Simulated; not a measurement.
# AgRhO2 (R-3m): settings compared

Aim: see how the results for AgRhO2 move with the level of theory and the settings. Levels: RPBE, r2SCAN+D3(BJ). Tasks: single point.

All numbers are computed with an electronic-structure code; they aren't measurements. Logs are shortened: lines on timing, memory, paths and dates and some standing lists are left out, and cuts for length are marked.

## 1. The crystal as given

The structure is trigonal, space group R-3m (No. 166). Conventional cell: a = 3.118 Å, b = 3.118 Å, c = 18.999 Å, α = 90.00°, β = 90.00°, γ = 120.00°. Around Ag (site symmetry -3m) lie 2 O at 2.15 Å. Around Rh (site symmetry -3m) lie 6 O at 2.07 Å. Around O (site symmetry 3m) lie 3 Rh at 2.07 Å and 1 Ag at 2.15 Å.

The cell comes from a database or a generator and needn't be the stable form of this composition.

## 2. Single point, RPBE

Contents of input.yaml:

```yaml
crystal:
  lattice:
    - [1.5592178274, 0.9002148324, 6.33312221]
    - [-1.5592178274, 0.9002148324, 6.33312221]
    - [0.0, -1.8004296647, 6.33312221]
  atoms:
    - { symbol: Ag, position: [0.0, 0.0, 0.0] }
    - { symbol: Rh, position: [0.5, 0.5, 0.5] }
    - { symbol: O, position: [0.113025, 0.113025, 0.113025] }
    - { symbol: O, position: [0.886975, 0.886975, 0.886975] }
hamiltonian:
  xc: rpbe
  pseudopotentials: { kind: paw }
kpoints:
  mp_grid: { grid: [10, 10, 10] }
scf:
  occupations: { method: gaussian, width: 0.02 }
output:
  forces: true
  stress: true
  eigenvalues: true
```

Potentials or basis: built-in PAW.

Launch:

```
$ dft run input.yaml --threads 2 --pin off --max-ram 5632MiB --backend cpu --events-out ev --progress --plain --runs-dir out
```

Log:

```text
Warning: RAYON_NUM_THREADS=2 ignored (pool sized by the plan → 2); use --threads N
basis.fft_grid_basis auto: the FFT boxes are laid along the combinations [[1, 0, -1], [0, 1, -1], [0, 0, 1]] of the cell's own vectors, 3.118, 3.118 and 6.584 Å long. The dense box has 24×24×45 points. Along the cell's own vectors, as sized, it would have 45×45×45, 3.52 times as many. Of the 12 symmetry operations that the crystal satisfies within crystal.symmetry.tolerance (time reversal apart; of a slab, those that keep its plane) the dense box along the cell's own vectors carries 12, and the one as laid loses 8 of those. basis.fft_grid_basis: typed keeps the cell's own vectors: state it where this run's energies or levels are differenced outside the engine with another run's, or held beside a run that keeps those vectors.
Engine: dft, aarch64-unknown-linux-gnu
Pseudopotentials: kind: paw
Pseudopotential: Ag, paw, valence charge 19, recommended cutoff 420 eV (normal), Ag.paw
Pseudopotential: Rh, paw, valence charge 17, recommended cutoff 420 eV (normal), Rh.paw
Pseudopotential: O, paw, valence charge 6, recommended cutoff 420 eV (normal), O.paw
Functional definition: RPBE
  parameter kappa = 0.804
  parameter beta = 0.06672455060314922
  exchange = rpbe_x(kappa = kappa, mu = beta*pi^2/3)
  correlation = pbe_c(beta = beta)
Crystal: 4 atoms, lattice volume = 53.336 Å³
Basis set: ecut = 420 eV, 1029 PW (Γ), FFT grids on a1−a3, a2−a3, a3, exchange–correlation on 48×48×90 points (8 copies of the dense FFT grid, shifted against one another)
Bands: 29, of which v1, the nominal top of the filled ones, is band 24 counted from 1 (23 counted from 0)
Symmetry: 12 space group operations
Space group: R-3m (ITA 166), of the structure as read, at distance tolerance 3.8e-5 Å
k-points: 116 of 1000
Non-local potential: Ag, projectors of the file, l = 0: 3, l = 1: 2, l = 2: 2, l = 3: 1
Non-local potential: Rh, projectors of the file, l = 0: 3, l = 1: 2, l = 2: 2, l = 3: 1
Non-local potential: O, projectors of the file, l = 0: 2, l = 1: 2, l = 2: 1
PAW form: soft (Blöchl's): semilocal exchange-correlation on the pseudo side does not see the compensation charge
PAW frozen core: Ag, regenerated for the run's functional, and the local potential with it (the file was generated under x = pbe(κ = 0.804, μ = 0.2195149727645171), c = pbe(β = 0.06672455060314922))
PAW frozen core: Rh, regenerated for the run's functional, and the local potential with it (the file was generated under x = pbe(κ = 0.804, μ = 0.2195149727645171), c = pbe(β = 0.06672455060314922))
PAW frozen core: O, regenerated for the run's functional, and the local potential with it (the file was generated under x = pbe(κ = 0.804, μ = 0.2195149727645171), c = pbe(β = 0.06672455060314922))
PAW one-centre angular grid: Ag, 590 points (default); XC on 64 Gauss nodes
PAW one-centre angular grid: Rh, 590 points (default); XC on 64 Gauss nodes
PAW one-centre angular grid: O, 110 points (default); XC on 64 Gauss nodes
Initial density: superposition of atomic densities (neutral atoms: chi_scale 0, normalization atom), corrected by the library's trained network
Initial wavefunctions: pseudopotential atomic-orbital guess
Functional: x = rpbe, c = pbe(β = 0.06672455060314922)
SCF iter   1: F=—  HF=-15144.517250 eV  |F-HF|=—  |Δ(HF+E_count)|=         —  Δρ=6.61e-3  dr2=2.88e-2  ethr=1.77e-3  ⟨swp⟩=6.2  Hψ=13083  notcnv=0
preconditioner: auto → Resta (q_TF=auto, 2.681 Å⁻¹)  ε∞=9.2  [insulator: Δε(μ)=0.502 eV  Ē_g=10.058 eV  σ=0.020 eV  W_gap=1.00  n_scr=22 (ndim 8)  ℏωp=28.8 eV  f_vac=0.037  D(μ)=0.00/eV (n_scr^D=0)  ε∞_Penn≈9.2]
SCF iter   2: F=—  HF=-15144.513199 eV  |F-HF|=—  |Δ(HF+E_count)|=   4.05e-3  Δρ=3.18e-3  dr2=4.50e-3  ethr=6.00e-5  ⟨swp⟩=2.5  Hψ=6118  notcnv=0  defer=116
SCF iter   3: F=—  HF=-15144.513081 eV  |F-HF|=—  |Δ(HF+E_count)|=   1.18e-4  Δρ=1.52e-3  dr2=1.29e-3  ethr=9.38e-6  ⟨swp⟩=2.2  Hψ=5313  notcnv=0
automatic band count: iteration 3 solves 28 bands in place of 29: the levels show a gap, and the empty bands left out lie too high to hold charge; the band table lists the bands solved (type scf.n_extra_bands for more)
SCF iter   4: F=—  HF=-15144.513082 eV  |F-HF|=—  |Δ(HF+E_count)|=   7.08e-7  Δρ=5.93e-4  dr2=2.08e-4  ethr=2.69e-6  ⟨swp⟩=2.1  Hψ=3685  notcnv=0
SCF iter   5: F=—  HF=-15144.513118 eV  |F-HF|=—  |Δ(HF+E_count)|=   3.70e-5  Δρ=1.98e-4  dr2=1.82e-5  ethr=4.34e-7  ⟨swp⟩=2.0  Hψ=4802  notcnv=0
SCF iter   6: F=—  HF=-15144.512969 eV  |F-HF|=—  |Δ(HF+E_count)|=   1.49e-4  Δρ=1.04e-4  dr2=3.97e-6  ethr=3.79e-8  ⟨swp⟩=2.0  Hψ=5059  notcnv=0
SCF iter   7: F=—  HF=-15144.512975 eV  |F-HF|=—  |Δ(HF+E_count)|=   5.77e-6  Δρ=1.77e-5  dr2=1.45e-7  ethr=8.27e-9  ⟨swp⟩=2.0  Hψ=4955  notcnv=0
SCF iter   8: F=-15144.512975 eV  HF=-15144.512975 eV  |F-HF|=2.57e-8  |Δ(HF+E_count)|=   5.59e-7  Δρ=6.15e-6  dr2=1.96e-8  ethr=2.08e-10  ⟨swp⟩=5.4  Hψ=12894  notcnv=0
SCF 1 converged in 8 iterations: F = -15144.512975 eV  dr2 = 1.96e-8
SCF converged after 8 iterations
Free energy (F): -15144.512975 eV
Harris-Foulkes:  -15144.512975 eV  (|F-HF|=2.57e-8)
Internal energy: -15144.512975 eV  (E = F + TS)
E sigma→0 (E₀):  -15144.512975 eV
Fermi energy:    12.866253 eV
--- Per-component energies (eV) ---
  E_band       = -516.748805
  E_kinetic    = 1446.329658
  E_local      = -5385.102935  (includes V_loc(G=0)·N_el)
  E_nonlocal   = 530.276658
  E_hartree    = 2170.709431
  E_xc         = -551.900497
  E_vxc        = -696.967549  (∫ρ·V_xc dr)
  E_paw        = -7823.649481  (= ΣΔE_a)
  E_vpaw       = -752.713766  (= ΣTr[D̂ρ^β])
  E_aug_tail   = 0.006162  (compensation charges beyond the density's cutoff)
  E_ewald      = -5530.925422
  E_core_change = -0.256548  (= ΣΔE_core)
  E_smearing   = -0.000000  (= −TS)
  E_closure    = -0.000000  (closes the sum)
  Σ components = -15144.512975   (vs F -15144.512975, Δ=0.00e0)
--- Forces (eV/Å), atoms counted from 1 ---
  atom   1  Ag    -0.00000000     0.00000000     0.00000000
  atom   2  Rh    -0.00000000     0.00000000    -0.00000000
  atom   3  O      0.00000000     0.00000000     0.08527501
  atom   4  O     -0.00000000    -0.00000000    -0.08527501
  max |Σ_I F_I| component: 1.80e-28 eV/Å
--- Stress (GPa, compression-positive) ---
        1.882868      -0.000000      -0.000000
       -0.000000       1.882868       0.000000
       -0.000000       0.000000       2.119569
  P = ⅓ Tr σ = 1.9618 GPa (19.618 kbar)
--- Band table (eV; the first three rows and the last of 116) ---
  k-point 0: bands = ["-78.7375", "-65.8680", "-42.2553", "-42.2001", "-42.2001", "-33.7583", "-33.7583", "-33.6590", "-6.9843", "-5.6864", "5.1644", "6.3552", "6.3552", "7.7129", "8.7321", "8.7321", "9.0213", "9.4329", "9.4329", "9.9362", "9.9362", "11.1201", "11.1201", "11.7049", "13.8908", "15.5136", "15.5136", "18.4119"]
  k-point 1: bands = ["-78.7372", "-65.8669", "-42.2548", "-42.2047", "-42.2013", "-33.7723", "-33.7615", "-33.6567", "-6.9005", "-5.7209", "5.2851", "6.2842", "6.4423", "7.8561", "8.6808", "8.8222", "9.1207", "9.3625", "9.3742", "9.4532", "9.6872", "11.3378", "11.4443", "11.7646", "14.0241", "15.2139", "15.4456", "18.8146"]
  k-point 2: bands = ["-78.7363", "-65.8641", "-42.2535", "-42.2168", "-42.2044", "-33.8086", "-33.7698", "-33.6506", "-6.6774", "-5.8093", "5.6064", "6.1929", "6.6640", "7.9937", "8.3398", "8.8156", "8.9378", "9.1125", "9.1479", "9.5936", "9.6583", "11.5497", "11.9079", "11.9422", "14.1958", "14.7704", "15.3042", "19.6939"]
  k-point 115: bands = ["-78.7375", "-65.8680", "-42.2553", "-42.2001", "-42.2001", "-33.7583", "-33.7583", "-33.6591", "-6.9048", "-5.8013", "6.0343", "6.4274", "6.4274", "7.2397", "7.8451", "8.7345", "8.7345", "8.8475", "8.8475", "10.5666", "10.5666", "11.1040", "11.1040", "12.6141", "14.6047", "15.3842", "15.3842", "16.8526"]
```

Wall time 3.6 s (2 threads of Arm Neoverse V2, shared host); peak memory 0.43 GiB.

What came out:

| Property | Result |
| --- | --- |
| Free energy | -15144.5130 eV |
| Pressure | 2.0 GPa |
| Largest force | 0.085 eV/Å |
| Band gap on the k mesh | 0.47 eV, indirect (least direct gap 0.65 eV) |

Forces in eV/Å, atoms in the order of the input:
```
Ag   0.000  0.000  0.000
Rh   0.000  0.000  0.000
O    0.000  0.000  0.085
O    0.000  0.000 -0.085
```

Stress tensor (GPa, compression positive):
```
1.88 0.00 0.00
0.00 1.88 0.00
0.00 0.00 2.12
```

Levels at points of the mesh, in eV from the valence-band top:
```csv
k point,band 20,band 21,band 22,band 23,band 24,band 25,band 26,band 27,band 28
"(0.00, 0.00, 0.00)",-2.69,-2.69,-1.51,-1.51,-0.92,1.26,2.88,2.88,5.78
"(0.00, 0.00, -0.50)",-2.62,-1.40,-1.25,-0.70,-0.40,2.00,2.66,2.72,5.40
"(0.00, -0.50, -0.50)",-2.80,-2.23,-0.92,-0.69,-0.29,1.94,2.61,2.79,5.98
"(-0.50, -0.50, -0.50)",-2.06,-2.06,-1.53,-1.53,-0.02,1.98,2.75,2.75,4.22
```

Caveat: the pressure holds a Pulay correction of +0.5 GPa for the finite cutoff; the PAW data sets come from PBE, with cores solved anew for the run's functional, which leaves a small shift of forces and pressure.

## 3. Single point, r2SCAN+D3(BJ), spin-orbit coupling, no magnetisation

Edit input.yaml of step 2 so:

```diff
@@ -11,8 +11,12 @@
 hamiltonian:
-  xc: rpbe
-  pseudopotentials: { kind: paw }
+  xc: r2scan
+  pseudopotentials: { kind: paw_fr }
+  dispersion: d3bj
+magnetization:
+  noncollinear: true
+  spin_orbit: true
 kpoints:
-  mp_grid: { grid: [10, 10, 10] }
+  mp_grid: { grid: [7, 7, 7] }
 scf:
-  occupations: { method: gaussian, width: 0.02 }
+  occupations: { method: gaussian, width: 0.1 }
 output:
@@ -21 +25,5 @@
   eigenvalues: true
+  write_density: true
+  write_potential: true
+  elf: true
+  volumetric_format: npy
```

Potentials or basis: built-in PAW.

Launch:

```
$ dft run input.yaml --threads 2 --pin off --max-ram 5632MiB --backend cpu --events-out ev --progress --plain --runs-dir out
```

Wall time 36 s (2 threads of Arm Neoverse V2, shared host); peak memory 0.77 GiB.

It converged, with:

```
Free energy            : -15139.9392 eV
Pressure               : -8.6 GPa
Largest force          : 0.115 eV/Å
Band gap on the k mesh : 0.86 eV, indirect (least direct gap 1.02 eV)
```

Forces on the atoms (eV/Å):
```
Ag   0.000  0.000  0.000
Rh   0.000  0.000  0.000
O    0.000  0.000  0.115
O    0.000  0.000 -0.115
```

Stress tensor (GPa, compression positive):
```
-8.07  0.00  0.00
 0.00 -8.07  0.00
 0.00  0.00 -9.71
```

Levels at points of the mesh, in eV from the valence-band top:
| k point | band 46 | band 47 | band 48 | band 49 | band 50 | band 51 |
| --- | --- | --- | --- | --- | --- | --- |
| (0.00, 0.00, 0.00) | -1.54 | -0.82 | -0.82 | 1.53 | 1.53 | 3.23 |

Caveat: odd divisions of the mesh miss points on the zone boundary, where band edges often lie, so the gap on the mesh can be too wide; the PAW data sets come from PBE, with cores solved anew for the run's functional, which leaves a small shift of forces and pressure; the dispersion damping was fitted for another functional or another form of the correction. A k mesh can miss the band edges.
